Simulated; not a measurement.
**Point defect: C on a N site in GaN**

Computed with DFT PBE, scalar-relativistic, plane waves, PAW. Settings: 420 eV cutoff, 3×3×3 k-mesh, Gaussian smearing of 0.01 eV, collinear spin in charge 0 alone.

Host crystal, relaxed:

```
CELL_PARAMETERS angstrom
3.21837 0.00000 0.00000
-1.60919 2.78719 0.00000
0.00000 0.00000 5.24317
ATOMIC_POSITIONS crystal
Ga 0.66667 0.33333 0.49913
Ga 0.33333 0.66667 0.99913
N 0.66667 0.33333 0.87587
N 0.33333 0.66667 0.37587
```

Supercell of 36 atoms, rows in host cell vectors: -1 -2 1; 2 1 1; -1 1 1. Atoms relax at the host's cell from a start displaced at random by 0.06 Å near the defect, so other minima may exist. The cell is small, so energies carry finite-size errors of tenths of an eV. The host's Kohn–Sham gap is 1.71 eV.

Starting moments were lost in some runs.

Defect: C on a N site at (0.667, 0.333, 0.876) of the host cell, charge -1.

**Question.** Give the relaxed supercell.

**Answer.**
```
CELL_PARAMETERS angstrom
0.00000 -5.57438 5.24317
4.82756 2.78719 5.24317
-4.82756 2.78719 5.24317
ATOMIC_POSITIONS crystal
Ga 0.72327 0.39124 0.39098
Ga 0.38950 0.38876 0.72172
Ga 0.72089 0.72196 0.05723
Ga 0.05403 0.38881 0.05720
Ga 0.38954 0.72195 0.38858
Ga 0.72089 0.05743 0.72177
Ga 0.05362 0.72153 0.72128
Ga 0.38698 0.05487 0.05466
Ga 0.05408 0.05744 0.38856
Ga 0.77821 0.44623 0.77473
Ga 0.44284 0.44423 0.11056
Ga 0.77834 0.77492 0.44601
Ga 0.10698 0.44615 0.44600
Ga 0.44358 0.77652 0.77632
Ga 0.77640 0.11075 0.11059
Ga 0.10862 0.77650 0.11129
Ga 0.44292 0.11075 0.44410
Ga 0.10863 0.11150 0.77631
C 0.84732 0.51522 0.51504
N 0.51218 0.51367 0.84987
N 0.84580 0.85005 0.17992
N 0.18214 0.51369 0.17988
N 0.51217 0.85005 0.51353
N 0.84584 0.18005 0.84988
N 0.18004 0.84790 0.84770
N 0.51244 0.18034 0.18014
N 0.18221 0.18005 0.51354
N 0.56684 0.23474 0.56929
N 0.23497 0.23667 0.90268
N 0.56679 0.56948 0.23447
N 0.90162 0.23477 0.23451
N 0.23935 0.57089 0.57066
N 0.56870 0.90287 0.90269
N 0.90300 0.57090 0.90705
N 0.23502 0.90287 0.23643
N 0.90303 0.90733 0.57065
```
Around the defect: 3 Ga at 1.94 Å, 1 Ga at 1.95 Å. The run ended with a moment of 0.00 μB (no spin polarisation).

Cost: 3 runs of about 80 core-minutes in all, on Arm Neoverse V1 (shared hosts).